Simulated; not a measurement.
## BaTiO₃ (R3m), ideal shear of a crystal plane

Level of theory: DFT PBE, scalar-relativistic, plane waves, PAW. The runs took a 420 eV cutoff, a Γ-centred 6×6×2 mesh and Gaussian smearing (0.05 eV). No spin polarisation. Energies are free energies at this smearing, counted from the undisturbed cell; pressure is positive in compression.

Reference structure (relaxed at this level; it needn't be the usual structure):

```xyz
15
Lattice="2.8631 -1.6530 -2.3563 0.0000 3.3060 -2.3563 8.5892 4.9590 7.0689" Properties=species:S:1:pos:R:3 pbc="T T T"
Ba    9.3093    5.3747    0.6276
Ba    3.5831    2.0687   -4.0850
Ba    6.4462    3.7217   -1.7287
Ti    9.3093    5.3747    4.2627
Ti    3.5831    2.0687   -0.4499
Ti    6.4462    3.7217    1.9064
O     9.3093    3.7568    5.1981
O     3.5831    0.4508    0.4855
O     6.4462    2.1038    2.8418
O     7.9082    6.1836    5.1981
O     2.1820    2.8777    0.4855
O     5.0451    4.5307    2.8418
O     2.1212    1.2247   -1.8708
O     4.9843    2.8777    0.4855
O     7.8473    4.5307    2.8418
```

The cut lies on the cell's a–b face, a (1 0 1) plane (indices in the standard cell, whose axes needn't be the Cartesian ones shown) of area 16.48 Å², between layers 1.86 Å apart. Vector c is tilted by f times 1·a + 1·b (length 5.757 Å) with the atoms' Cartesian places fixed: one unrelaxed fault a cell. The traction is dγ/du, the slope of γ against the slip u in Å.

| f | γ (mJ/m²) | traction (GPa) |
| --- | --- | --- |
| 0.0000 | 0 | 0.0 |
| 0.0833 | 640 | 26.8 |
| 0.1667 | 2451 | 45.8 |
| 0.2500 | 4767 | 49.5 |
| 0.3333 | 7216 | 52.6 |
| 0.4167 | 9565 | 40.0 |
| 0.5000 | 10519 | -4.4 |
| 0.5833 | 9072 | -49.8 |
| 0.6667 | 6511 | -51.4 |
| 0.7500 | 4272 | -43.8 |
| 0.8333 | 2204 | -41.1 |
| 0.9167 | 588 | -24.0 |

**Question.** Read off the first barrier and the stress needed to climb it, and compare with Frenkel's sinusoid.

**Answer.** The traction changes sign between f = 0.417 and 0.500, so by linear interpolation the first maximum lies at f = 0.492, a slip of 2.83 Å, with γ ≈ 10527 mJ/m², which stands in for the unstable fault energy γ_us, and the steepest sampled slope before it is 52.6 GPa. A sinusoid γ = γ_us sin²(πu/λ) with its maximum there has λ = 5.66 Å and a largest slope πγ_us/λ = 58.4 GPa (1 mJ/m² per Å = 0.01 GPa).

**Question.** Is there a metastable fault on this line?

**Answer.** Apart from points where γ returns to about zero, no local minimum shows among the samples, so at this sampling the line offers no fault for a dislocation to split on; a fault can still lie off the line.

The cut is rigid; relaxing the faces lowers these energies and usually the stresses.

Cost: 12 runs of about 10 core-minutes in all, on Arm Neoverse V1 (shared hosts).